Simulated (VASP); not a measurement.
Here is a VASP 6.6.1 calculation.

File INCAR:

```
SYSTEM = LiTaO3
  ALGO = Normal
  EDIFF = 1E-7
  EDIFFG = -0.005
  ENCUT = 600
  GGA = PS
  IBRION = 2
  ISIF = 3
  ISMEAR = 0
  KPAR = 4
  LASPH = .True.
  LCHARG = .False.
  LREAL = .False.
  LWAVE = .False.
  NELM = 80
  NSW = 90
  PREC = Accurate
  SIGMA = 0.03
```

Contents of KPOINTS:

```
k-points
0
Gamma
  6 6 6
  0 0 0
```

File POSCAR:

```
LiTaO3                                  
1.0
    2.5695069667      1.4835055389      4.5913087996
   -2.5695069667      1.4835055389      4.5913087996
   -0.0000000000     -2.9670110778      4.5913087996
  Li              Ta              O             
     2     2     6
Direct
     0.2824178349394698    0.2824178349394698    0.2824178349394698
     0.7824178349394698    0.7824178349394698    0.7824178349394698
     0.9993816588106498    0.9993816588106498    0.9993816588106498
     0.4993816588106501    0.4993816588106501    0.4993816588106501
     0.1170861188620589    0.3663461190610348    0.7258682683267896
     0.7258682683267896    0.1170861188620589    0.3663461190610348
     0.3663461190610348    0.7258682683267896    0.1170861188620589
     0.2258682683267895    0.8663461190610346    0.6170861188620588
     0.8663461190610346    0.6170861188620588    0.2258682683267895
     0.6170861188620588    0.2258682683267895    0.8663461190610346
```

Potentials or basis: VASP PAW PBE potentials, release 64 (Li_sv, Ta_pv, O).

The run is started by

```bash
$ cat potpaw_PBE.64/Li_sv/POTCAR potpaw_PBE.64/Ta_pv/POTCAR potpaw_PBE.64/O/POTCAR > POTCAR
$ mpirun -np 4 vasp_std > vasp.out
```

(1) Estimate the relaxed volume.

(2) Predict the space group after relaxing (to 0.05 Å).

(3) What does it give for the relaxed cell?

(4) What does it give for the band gap on the k mesh?

Results:

(1) 10.51 Å³/atom.

(2) R3c (No. 161).

(3) a = 5.466 Å, b = 5.466 Å, c = 5.466 Å, α = 56.10°, β = 56.10°, γ = 56.10°.

(4) 3.71 eV, indirect (least direct gap 3.73 eV).

Caveat: the cutoff is under 1.25 times the usual one of these potentials, so pressure, stress and relaxed cells hold a basis-set (Pulay) error; the PAW data sets were made with another functional, which shifts forces and pressure a little; spin-orbit coupling is left out, which moves the levels of the heavy elements.

The PBEsol cell relaxation behind this (10 atoms in its input) needed 2.6 min on 4 MPI ranks of Intel Xeon 6975P-C (Granite Rapids). The host was shared with other jobs.
